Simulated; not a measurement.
**CuPt: the effect of functional**

CuPt:

```
Pt Cu
1.0
     1.38022    0.79687    4.30031
    -1.38022    0.79687    4.30031
     0.00000   -1.59375    4.30031
Pt Cu
1 1
Cartesian
  0.0000 0.0000 6.4505
  0.0000 0.0000 0.0000
```

The cell comes from a database or a generator and needn't be the stable form of this composition.

The cell isn't the ideal one: volume scaled by 1.04.

Alike in all runs:

- Program: an electronic-structure code
- Task: single point
- Potentials or basis: built-in PAW
- k mesh: 11 × 11 × 11
- Occupations: fermi-dirac, width 0.05 eV
- Spin: no spin polarisation

```csv
functional,cutoff,pressure (GPa)
LDA,420 eV (not typed: the program's choice for these potentials),-16.5
PBEsol,420 eV (not typed: the program's choice for these potentials),?
r2SCAN,500 eV (not typed: the program's choice for these potentials),-8.0
```

Task: What does the run with functional PBEsol give?

Result: Pressure -11.3 GPa.

Caveats: the PAW data sets come from PBE, with cores solved anew for the run's functional, which leaves a small shift of forces and pressure.

Wall time of the runs with 2 atoms in the input: PBEsol single point, 5.9 s; LDA single point, 7.9 s; r2SCAN single point, 28 s. They ran on one thread of Intel Xeon at 2.3 GHz. This isn't a like-for-like benchmark. The hosts were shared, so the times are rough. The program was a development build.
